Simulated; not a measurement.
The system is LiVO2.

```
V O Li
1.0
     1.41865    0.81906    4.92447
    -1.41865    0.81906    4.92447
     0.00000   -1.63812    4.92447
V O Li
1 2 1
Direct
  0.50000 0.50000 0.50000
  0.75820 0.75820 0.75820
  0.24180 0.24180 0.24180
  0.00000 0.00000 0.00000
```

Base run:

| Item | Value |
| --- | --- |
| Program | unnamed code |
| Functional | r2SCAN |
| Potentials or basis | all-electron LAPW, scalar-relativistic |
| Cutoff | 374 eV |
| Density cutoff | 1498 eV |
| Basis error allowed | 0.002 eV/atom |
| k mesh | 11 × 11 × 11 |
| Occupations | fermi-dirac, width 0.05 eV |
| Spin | collinear spin, ferromagnetic start |
| Starting moments | [2.0, 0.0, 0.0, 0.0] μB |

Its results: pressure 11.3 GPa; net moment 2.00 μB per cell; largest force 0.871 eV/Å.

Task: The run is repeated on the same cell with these changes: functional from r2SCAN to LDA. What comes out?

Result: Pressure -7.7 GPa; net moment 0.00 μB per cell; largest force 0.892 eV/Å.

Not every run made on this cell is shown here.

Wall time of the runs with 4 atoms in the input: r2SCAN band structure, 59 s; LDA band structure, 84 s. They ran on 4 threads of Arm Neoverse V2. This isn't a like-for-like benchmark. The hosts were shared, so the times are rough. The program was a development build.
